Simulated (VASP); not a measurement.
# Br (I4/mmm) in VASP: settings compared

The runs below take Br through density of states, band structure, equation of state, with vdW-DF, TPSS, r2SCAN, LDA, BLYP.

Program: VASP 6.6.1. These are calculated values, not measurements. Logs are shortened: lines on timing, memory, paths and dates and some standing lists are left out, and cuts for length are marked.

## (1) Starting point

Symmetry: I4/mmm, No. 139, tetragonal system. Conventional cell: a = 2.847 Å, b = 2.847 Å, c = 7.155 Å, α = 90.00°, β = 90.00°, γ = 90.00°. Around Br (site symmetry 4/mmm) lie 4 Br at 2.85 Å.

## (2) Density of states, vdW-DF

Input file run.py:

```python
from ase.calculators.vasp import Vasp
from ase.dft.dos import DOS
from ase.io import read

atoms = read('Br.cif', primitive_cell=True, subtrans_included=False)
calc = Vasp(
    directory='calc',
    xc='vdw-df',
    pp='PBE',
    setups='minimal',
    prec='Accurate',
    encut=500,
    ediff=1e-07,
    ismear=-5,
    sigma=0.05,
    lreal=False,
    lasph=True,
    nelm=100,
    algo='Normal',
    isif=2,
    lwave=False,
    lcharg=False,
    lorbit=11,
    kpts=[13, 13, 13],
    gamma=True,
)
atoms.calc = calc

print('energy (eV):', atoms.get_potential_energy())
print('free energy (eV):', atoms.get_potential_energy(force_consistent=True))
print('forces (eV/A):')
print(atoms.get_forces())
print('stress (eV/A^3, Voigt):', atoms.get_stress())
print('Fermi level (eV):', calc.get_fermi_level())
dos = DOS(calc, width=0.1, window=(-10, 10), npts=301)
print('E - E_F (eV), DOS (1/eV)')
for e, g in zip(dos.get_energies(), dos.get_dos()):
    print(f'{e:8.3f} {g:10.4f}')
```

Input file Br.cif:

```cif
data_Br
_cell_length_a 2.84698341
_cell_length_b 2.84698341
_cell_length_c 7.15503474
_cell_angle_alpha 90.00000000
_cell_angle_beta 90.00000000
_cell_angle_gamma 90.00000000
_space_group_name_H-M_alt 'I4/mmm'
_space_group_name_Hall '-I 4 2'
_space_group_IT_number 139
loop_
_space_group_symop_operation_xyz
'x,y,z'
'-x,-y,-z'
'-y,x,z'
'y,-x,-z'
'-x,-y,z'
'x,y,-z'
'y,-x,z'
'-y,x,-z'
'x,-y,-z'
'-x,y,z'
'-y,-x,-z'
'y,x,z'
'-x,y,-z'
'x,-y,z'
'y,x,-z'
'-y,-x,z'
'x+1/2,y+1/2,z+1/2'
'-x+1/2,-y+1/2,-z+1/2'
'-y+1/2,x+1/2,z+1/2'
'y+1/2,-x+1/2,-z+1/2'
'-x+1/2,-y+1/2,z+1/2'
'x+1/2,y+1/2,-z+1/2'
'y+1/2,-x+1/2,z+1/2'
'-y+1/2,x+1/2,-z+1/2'
'x+1/2,-y+1/2,-z+1/2'
'-x+1/2,y+1/2,z+1/2'
'-y+1/2,-x+1/2,-z+1/2'
'y+1/2,x+1/2,z+1/2'
'-x+1/2,y+1/2,-z+1/2'
'x+1/2,-y+1/2,z+1/2'
'y+1/2,x+1/2,-z+1/2'
'-y+1/2,-x+1/2,z+1/2'
loop_
_atom_site_label
_atom_site_type_symbol
_atom_site_symmetry_multiplicity
_atom_site_Wyckoff_symbol
_atom_site_fract_x
_atom_site_fract_y
_atom_site_fract_z
_atom_site_occupancy
Br1 Br 2 a 0.0000000000 0.0000000000 0.0000000000 1
```

Potentials or basis: VASP PAW PBE potentials, release 64 (Br).

Run with:

```
$ python run.py
```

The log of the run:

```text
<dir> UserWarning: vdW has been enabled, however no location for the vdw_kernel.bindat file has been specified. Set ASE_VASP_VDW environment variable to copy the vdW kernel.
  warnings.warn(
energy (eV): 0.53606674
free energy (eV): 0.53606674
forces (eV/A):
[[-0.  0.  0.]]
stress (eV/A^3, Voigt): [-0.03070152 -0.03070152 -0.00823112 -0.         -0.         -0.        ]
Fermi level (eV): 1.39091303
E - E_F (eV), DOS (1/eV)
 -10.000     0.0000
  -9.933     0.0000
  -9.867     0.0000
  -9.800     0.0000
  -9.733     0.0000
  -9.667     0.0000
[... 293 lines left out ...]
   9.933     0.5347
  10.000     0.4967
```

Wall time 86 s (1 thread of Intel Xeon Platinum 8488C (Sapphire Rapids), shared host); peak memory 0.38 GiB.

What came out:

```yaml
Free_energy: 0.5361 eV
Pressure: 3.7 GPa
Band_gap_on_the_k_mesh: none (metal or under the smearing width)
Valence_electrons_inside_the_program's_atomic_spheres: Br 4.76
```

Levels at points of the mesh, in eV from the Fermi level:
| k point | band 1 | band 2 | band 3 | band 4 | band 5 | band 6 | band 7 |
| --- | --- | --- | --- | --- | --- | --- | --- |
| (0.00, 0.00, 0.00) | -16.22 | -2.27 | 0.95 | 0.95 | 5.60 | 10.03 | 10.63 |

States per cell in windows of 1 eV (zero at the Fermi level; states under -8 eV left out):
```tsv
from (eV)	total	Br1_p	Br1_d	Br1_s
-8.0	0.00	0.00	0.00	0.00
-7.0	0.00	0.00	0.00	0.00
-6.0	0.35	0.19	0.00	0.00
-5.0	0.83	0.48	0.00	0.01
-4.0	0.84	0.47	0.00	0.01
-3.0	1.08	0.65	0.01	0.01
-2.0	1.24	0.80	0.01	0.01
-1.0	0.66	0.45	0.01	0.01
0.0	0.66	0.49	0.00	0.01
1.0	0.37	0.29	0.00	0.00
2.0	0.00	0.00	0.00	0.00
3.0	0.00	0.00	0.00	0.00
4.0	0.00	0.00	0.00	0.00
5.0	0.01	0.00	0.00	0.00
6.0	0.30	0.01	0.05	0.01
7.0	0.92	0.05	0.14	0.02
```

Caveat: the PAW data sets were made with another functional, which shifts forces and pressure a little; an odd number of electrons without spin polarisation forces a metal; a magnetic or distorted state may lie lower; tetrahedron occupations give inexact forces and stress in metals.

## (3) Density of states, TPSS

Changes to run.py since step 2:

```diff
@@ -4,16 +4,16 @@
 
-atoms = read('Br.cif', primitive_cell=True, subtrans_included=False)
+atoms = read('Br.cif')
 calc = Vasp(
     directory='calc',
-    xc='vdw-df',
+    xc='tpss',
     pp='PBE',
-    setups='minimal',
+    setups='recommended',
     prec='Accurate',
-    encut=500,
-    ediff=1e-07,
-    ismear=-5,
-    sigma=0.05,
+    encut=520,
+    ediff=1e-06,
+    ismear=-1,
+    sigma=0.1,
     lreal=False,
     lasph=True,
-    nelm=100,
+    nelm=60,
     algo='Normal',
@@ -22,2 +22,3 @@
     lcharg=False,
+    lmixtau=True,
     lorbit=11,
@@ -25,2 +26,3 @@
     gamma=True,
+    nbands=10,
 )
```

Input file Br.cif:

```cif
data_Br
_cell_length_a 4.10503201
_cell_length_b 4.10503201
_cell_length_c 4.10503201
_cell_angle_alpha 139.42054361
_cell_angle_beta 139.42054361
_cell_angle_gamma 58.73418651
_space_group_name_H-M_alt 'P1'
_space_group_name_Hall 'P 1'
_space_group_IT_number 1
loop_
_space_group_symop_operation_xyz
'x,y,z'
loop_
_atom_site_label
_atom_site_type_symbol
_atom_site_symmetry_multiplicity
_atom_site_Wyckoff_symbol
_atom_site_fract_x
_atom_site_fract_y
_atom_site_fract_z
_atom_site_occupancy
Br1 Br 1 a 0.0000000000 0.0000000000 0.0000000000 1
```

Potentials or basis: VASP PAW PBE potentials, release 64 (Br).

Run with:

```
$ python run.py
```

The log of the run:

```text
energy (eV): -9.81451142
free energy (eV): -9.8231023
forces (eV/A):
[[-0.  0.  0.]]
stress (eV/A^3, Voigt): [-0.00876017 -0.0089123  -0.00898279  0.          0.          0.00012527]
Fermi level (eV): 1.36331658
E - E_F (eV), DOS (1/eV)
 -10.000     0.0000
  -9.933     0.0000
  -9.867     0.0000
  -9.800     0.0000
  -9.733     0.0000
  -9.667     0.0000
[... 293 lines left out ...]
   9.933     0.6032
  10.000     0.5500
```

INCAR:

```text
ENCUT = 520.000000
SIGMA = 0.100000
EDIFF = 1.00e-06
ALGO = Normal
METAGGA = TPSS
PREC = Accurate
ISIF = 2
ISMEAR = -1
LORBIT = 11
NBANDS = 10
NELM = 60
LASPH = .TRUE.
LCHARG = .FALSE.
LWAVE = .FALSE.
LMIXTAU = .TRUE.
LREAL = .FALSE.
```

Wall time 3.1 min (1 thread of Intel Xeon Platinum 8488C (Sapphire Rapids), shared host); peak memory 0.2 GiB.

What came out:

- Free energy: -9.8231 eV
- Pressure: 1.4 GPa
- Band gap on the k mesh: none (metal or under the smearing width)
- Valence electrons inside the program's atomic spheres: Br 4.67

States per cell in windows of 0.5 eV (zero at the Fermi level; states under -8 eV left out):
```
from (eV)  total  Br1_p  Br1_d  Br1_s
     -8.0   0.00   0.00   0.00   0.00
     -7.5   0.00   0.00   0.00   0.00
     -7.0   0.00   0.00   0.00   0.00
     -6.5   0.01   0.00   0.00   0.00
     -6.0   0.18   0.09   0.00   0.00
     -5.5   0.33   0.18   0.00   0.00
     -5.0   0.28   0.16   0.00   0.00
     -4.5   0.47   0.26   0.00   0.01
     -4.0   0.39   0.22   0.00   0.01
     -3.5   0.37   0.20   0.00   0.01
     -3.0   0.57   0.34   0.00   0.01
     -2.5   0.49   0.30   0.00   0.00
     -2.0   0.77   0.48   0.00   0.00
     -1.5   0.61   0.40   0.00   0.01
     -1.0   0.30   0.20   0.00   0.00
     -0.5   0.22   0.15   0.00   0.00
      0.0   0.23   0.17   0.00   0.00
      0.5   0.30   0.22   0.00   0.00
      1.0   0.35   0.27   0.00   0.00
      1.5   0.11   0.09   0.00   0.00
      2.0   0.02   0.02   0.00   0.00
      2.5   0.00   0.00   0.00   0.00
      3.0   0.00   0.00   0.00   0.00
      3.5   0.00   0.00   0.00   0.00
      4.0   0.00   0.00   0.00   0.00
      4.5   0.00   0.00   0.00   0.00
      5.0   0.00   0.00   0.00   0.00
      5.5   0.04   0.00   0.01   0.00
      6.0   0.11   0.00   0.02   0.00
      6.5   0.14   0.00   0.02   0.00
      7.0   0.35   0.01   0.05   0.01
      7.5   0.51   0.03   0.08   0.01
```

Caveat: the PAW data sets were made with another functional, which shifts forces and pressure a little; an odd number of electrons without spin polarisation forces a metal; a magnetic or distorted state may lie lower.

## (4) Band structure, r2SCAN, spin-orbit coupling, no magnetisation

Input file INCAR:

```
  PREC = Accurate
  ENCUT = 520
  EDIFF = 1E-6
  ISMEAR = 0
  SIGMA = 0.05
  LREAL = F
  LASPH = T
  NELM = 80
  ALGO = Normal
  ISIF = 2
  LWAVE = F
  LCHARG = F
  MAGMOM = 0 0 0
  LORBIT = 11
  LSORBIT = T
  GGA_COMPAT = F
  METAGGA = R2SCAN
  LMIXTAU = T
```

Input file KPOINTS:

```
Automatic mesh
0
Gamma
  10 10 10
```

Input file POSCAR:

```
Br
4.105
   -0.346770208283      0.346770208283      0.871502404385
    0.346770208283     -0.346770208283      0.871502404385
    0.346770208283      0.346770208283     -0.871502404385
Br
1
Direct
    0.0000000000      0.0000000000      0.0000000000
```

Input file KPOINTS_OPT:

```
path GXYSGZS1NPY1Z,XP
10
line-mode
reciprocal
 0.0000000000  0.0000000000  0.0000000000  G
-0.5000000000  0.5000000000  0.0000000000  X

-0.5000000000  0.5000000000  0.0000000000  X
-0.5000000000  0.5000000000 -0.0791619318  Y

-0.5000000000  0.5000000000 -0.0791619318  Y
-0.2895809659  0.2895809659 -0.2895809659  S

-0.2895809659  0.2895809659 -0.2895809659  S
 0.0000000000  0.0000000000  0.0000000000  G

 0.0000000000  0.0000000000  0.0000000000  G
 0.5000000000  0.5000000000 -0.5000000000  Z

 0.5000000000  0.5000000000 -0.5000000000  Z
 0.2895809659  0.7104190341 -0.7104190341  S1

 0.2895809659  0.7104190341 -0.7104190341  S1
 0.0000000000  0.5000000000 -0.5000000000  N

 0.0000000000  0.5000000000 -0.5000000000  N
-0.2500000000  0.7500000000 -0.2500000000  P

-0.2500000000  0.7500000000 -0.2500000000  P
 0.0791619318  0.9208380682 -0.5000000000  Y1

 0.0791619318  0.9208380682 -0.5000000000  Y1
 0.5000000000  0.5000000000 -0.5000000000  Z

-0.5000000000  0.5000000000  0.0000000000  X
-0.2500000000  0.7500000000 -0.2500000000  P
```

Run with:

```
$ cat potpaw_PBE.64/Br/POTCAR > POTCAR
$ mpirun -np 1 vasp_ncl > vasp.out
```

Run time: 17 min. Hardware: 1 thread of Intel Xeon Platinum 8488C (Sapphire Rapids), shared host; peak memory 0.38 GiB.

The run converged. Its results:

- Free energy: -13.0665 eV
- Pressure: 0.6 GPa
- Valence electrons inside the program's atomic spheres: Br 4.74

Stress tensor (GPa, compression positive):
```
0.69 0.00 0.00
0.00 0.69 0.00
0.00 0.00 0.27
```

Caveat: the PAW data sets were made with another functional, which shifts forces and pressure a little.

## (5) Band structure, LDA

Input file run.py:

```python
from ase.calculators.vasp import Vasp
from ase.dft.bandgap import bandgap
from ase.io import read

atoms = read('Br.cif')
calc = Vasp(
    directory='calc',
    xc='lda',
    pp='LDA',
    setups='recommended',
    prec='Accurate',
    encut=300,
    ediff=1e-06,
    ismear=0,
    sigma=0.1,
    lreal=False,
    lasph=True,
    nelm=80,
    algo='Fast',
    isif=2,
    lwave=False,
    lcharg=True,
    kpts=[13, 13, 13],
    gamma=True,
)
atoms.calc = calc

print('energy (eV):', atoms.get_potential_energy())
print('free energy (eV):', atoms.get_potential_energy(force_consistent=True))
efermi = calc.get_fermi_level()
print('Fermi level (eV):', efermi)
path = atoms.cell.bandpath(npoints=40, eps=1e-4)
print('path:', path.path)
calc.set(kpts=path.kpts, reciprocal=True, icharg=11, isym=0, lcharg=False)
calc.calculate(atoms)
print('gap on the path (eV):', bandgap(calc, efermi=efermi)[0])
print('direct gap on the path (eV):', bandgap(calc, efermi=efermi, direct=True)[0])
```

Br.cif is that of step 3.

Potentials or basis: VASP PAW LDA potentials, release 64 (Br).

Run with:

```
$ python run.py
```

Wall time 20 s (1 thread of Intel Xeon Platinum 8488C (Sapphire Rapids), shared host); peak memory 0.11 GiB.

These settings aren't checked as converged (typed here: ENCUT = 300): the numbers below hold their error.

Results:

```yaml
Band_gap_along_the_path: none (metal or under the smearing width)
```

Caveat: the log is that of the step along the path at fixed density, whose energy, stress, charges and moments have no meaning; an odd number of electrons without spin polarisation forces a metal; a magnetic or distorted state may lie lower.

## (6) Equation of state, BLYP (cell strained at random at fixed volume)

Input file run.py:

```python
from ase.calculators.vasp import Vasp
from ase.eos import EquationOfState
from ase.io import Trajectory
from ase.io import read
from ase.units import GPa

atoms = read('POSCAR')
calc = Vasp(
    directory='calc',
    xc='blyp',
    pp='PBE',
    setups='gw',
    prec='Accurate',
    encut=600,
    ediff=1e-07,
    ismear=-5,
    sigma=0.05,
    lreal=False,
    lasph=True,
    nelm=80,
    algo='Normal',
    isif=2,
    lwave=False,
    lcharg=False,
    kpts=[13, 13, 13],
    gamma=True,
)
atoms.calc = calc
cell = atoms.cell.copy()
volumes, energies = [], []
traj = Trajectory('eos.traj', 'w')
for x in [0.94, 0.96, 0.98, 1.0, 1.02, 1.04, 1.06]:
    atoms.set_cell(cell * x ** (1 / 3), scale_atoms=True)
    volumes.append(atoms.get_volume())
    energies.append(atoms.get_potential_energy())
    traj.write(atoms)
    print(f'{x:5.2f} {volumes[-1]:12.5f} {energies[-1]:14.6f}')

v0, e0, B = EquationOfState(volumes, energies, eos='birchmurnaghan').fit()
print(f'V0 = {v0:.4f} A^3, E0 = {e0:.6f} eV, B = {B / GPa:.2f} GPa')
```

Input file POSCAR:

```
Br
1.0
   -1.4484380000      1.4082790000      3.4913400000
    1.4242230000     -1.4841630000      3.5118990000
    1.4437600000      1.4794840000     -3.5215340000
Br
1
Direct
    0.0000000000      0.0000000000      0.0000000000
```

Potentials or basis: VASP PAW PBE potentials, release 64 (Br_GW).

Run with:

```
$ python run.py
```

The log of the run:

```text
0.94     27.25709      -1.064380
 0.96     27.83703      -1.085391
 0.98     28.41697      -1.102581
 1.00     28.99690      -1.116358
 1.02     29.57684      -1.127087
 1.04     30.15678      -1.135091
 1.06     30.73672      -1.140659
<dir> UserWarning: The minimum volume of your fit is not in your volumes.  You may not have a minimum in your dataset!
  warnings.warn(
V0 = 32.0759 A^3, E0 = -1.145563 eV, B = 25.76 GPa
```

OUTCAR:

```text
ENCUT = 600.000000
   EDIFF = 1.00e-07
   GGA = B5
   PREC = Accurate
   ISIF = 2
   ISMEAR = -5
   NELM = 80
   LASPH = .TRUE.
   LREAL = .FALSE.

 ion  position               nearest neighbor table
   1  0.000  0.000  0.000-

  LATTYP: Found a triclinic cell.
 ALAT       =     4.1128048718
 B/A-ratio  =     0.7110117610
 C/A-ratio  =     0.7159505693
 COS(alpha) =     0.0032160703
 COS(beta)  =     0.3406416013
 COS(gamma) =     0.3625597201

  Lattice vectors:

 A1 = (   1.4768459573,  -1.4358993259,  -3.5598150314)
 A2 = (   2.9242322413,  -0.0047707684,  -0.0098239695)
 A3 = (   0.0047697488,  -2.9444001829,   0.0307861896)

Analysis of symmetry for initial positions (statically):
=====================================================================
 Subroutine PRICEL returns:
 Original cell was already a primitive cell.

 Routine SETGRP: Setting up the symmetry group for a
 triclinic supercell.

 Subroutine GETGRP returns: Found  2 space group operations
 (whereof  2 operations were pure point group operations)
 out of a pool of  2 trial point group operations.

[... 163 lines left out ...]

 E-fermi :   1.0162     XC(G=0):  -7.9799

 val. band max:        1.2324050590   @ k =  -0.2308  -0.3846   0.3077
 cond. band min:       1.0542479749   @ k =  -0.3077   0.3846   0.1538
 fundamental gap:     -0.1781570841
 Fermi energy:         1.0162198301

 k-point     1 :       0.0000    0.0000    0.0000
  band No.  band energies     occupation
      1     -14.6049      2.00000
      2      -0.7300      2.00000
      3       1.8118      0.00000
      4       1.9268      0.00000
      5       6.8980      0.00000
      6      11.2302      0.00000
      7      11.4883      0.00000
[... 221 lines left out ...]
 k-point    24 :       0.2308    0.1538   -0.0000
  band No.  band energies     occupation
      1     -13.8172      2.00000
      2      -1.2574      2.00000
      3      -0.7239      2.00000
      4       0.5530      1.85959
      5       9.2272      0.00000
      6      12.6834      0.00000
      7      13.4739      0.00000

 [... further k-points ...]

------------------------ aborting loop because EDIFF is reached ----------------------------------------

  FORCE on cell =-STRESS in cart. coord.  units (eV):
  Direction    XX          YY          ZZ          XY          YZ          ZX
  --------------------------------------------------------------------------------------
  -------------------------------------------------------------------------------------
  Total       -0.0190424      0.1857154      0.5385971     -0.0040780      0.0172778      0.0063072
  in kB       -0.9925998      9.6805711     28.0748277     -0.2125689      0.9006195      0.3287671
  external PRESSURE =      12.2542663 kB  Pullay stress =       0.0000000 kB

 VOLUME and BASIS-vectors are now :
 -----------------------------------------------------------------------------
  energy-cutoff  :      600.00
  volume of cell :       30.74
      direct lattice vectors                 reciprocal lattice vectors
    -1.476845957  1.435899326  3.559815031     0.001039454  0.341132399  0.143744359
     1.452156033 -1.513271625  3.580777251     0.342447949  0.002031638  0.141250497
     1.472076209  1.508500857 -3.590601221     0.342541544  0.340233574  0.004871022

 POSITION                                       TOTAL-FORCE (eV/Angst)
 -----------------------------------------------------------------------------------
      0.00000      0.00000      0.00000        -0.000000      0.000000      0.000000
 -----------------------------------------------------------------------------------
    total drift:                                0.000000      0.000000      0.000000

  FREE ENERGIE OF THE ION-ELECTRON SYSTEM (eV)
  ---------------------------------------------------
  free  energy   TOTEN  =        -1.1406590839 eV

  energy  without entropy=       -1.1406590839  energy(sigma->0) =       -1.14065908
```

INCAR:

```text
AGGAC = 1.000000
AGGAX = 1.000000
ALDAC = 0.000000
ENCUT = 600.000000
SIGMA = 0.050000
ALDAX = 1.000000
EDIFF = 1.00e-07
ALGO = Normal
GGA = B5
PREC = Accurate
ISIF = 2
ISMEAR = -5
NELM = 80
LASPH = .TRUE.
LCHARG = .FALSE.
LWAVE = .FALSE.
LREAL = .FALSE.
```

Run time: 14 min. Hardware: 1 thread of Intel Xeon 6975P-C (Granite Rapids), shared host; peak memory 0.46 GiB.

Results:

```yaml
Equilibrium_volume: "32.08 Å³/atom (rough: see the caveat)"
Bulk_modulus_at_fixed_shape_and_positions: 26 GPa (rough)
```

Energy against volume, from the lowest point:
```csv
volume (Å³/atom),energy (meV/atom)
27.257,76.28
27.837,55.27
28.417,38.08
28.997,24.30
29.577,13.57
30.157,5.57
30.737,0.00
```

Caveat: the minimum lies near or beyond the end of the volumes run; the cell was scaled at fixed shape and fractional positions, which overstates the stiffness of a crystal with free parameters, most of all of layers and chains; the PAW data sets were made with another functional, which shifts forces and pressure a little.

## (7) The reference run

An earlier run on the cell as given: functional PBE; potentials or basis VASP PAW PBE potentials, release 64 (Br); cutoff 520 eV; k mesh 13 × 13 × 13; occupations fermi-dirac, width 0.05 eV; no spin polarisation.

* Pressure: 1.4 GPa
* Band gap on the k mesh: none (metal or under the smearing width)

## (8) Overview

| task | level | potentials or basis | spin | cell | k mesh | cutoff (eV) | smearing | gap on the mesh (eV) | pressure (GPa) |
| --- | --- | --- | --- | --- | --- | --- | --- | --- | --- |
| density of states | vdW-DF | VASP PAW PBE potentials, release 64 (Br) | off | as given | 13 × 13 × 13 | 500 | tetrahedron | none | 3.7 |
| density of states | TPSS | VASP PAW PBE potentials, release 64 (Br) | off | as given | 13 × 13 × 13 | 520 | fermi-dirac 0.1 eV | none | 1.4 |
| band structure | r2SCAN | VASP PAW PBE potentials, release 64 (Br) | SOC, no magnetisation | as given | 10 × 10 × 10 | 520 | gaussian 0.05 eV | - | 0.6 |
| equation of state | BLYP | VASP PAW PBE potentials, release 64 (Br_GW) | off | cell strained at random at fixed volume | 13 × 13 × 13 | 600 | tetrahedron | - | - |
| single point | PBE | VASP PAW PBE potentials, release 64 (Br) | off | as given | 13 × 13 × 13 | 520 | fermi-dirac 0.05 eV | none | 1.4 |

Caveats: the PAW data sets were made with another functional, which shifts forces and pressure a little (some runs); an odd number of electrons without spin polarisation forces a metal (some runs); a magnetic or distorted state may lie lower (some runs); tetrahedron occupations give inexact forces and stress in metals (some runs); the minimum lies near or beyond the end of the volumes run (some runs); the cell was scaled at fixed shape and fractional positions, which overstates the stiffness of a crystal with free parameters, most of all of layers and chains (some runs).

Total energies depend on the potentials used, so only differences within one code and one set of settings carry meaning.
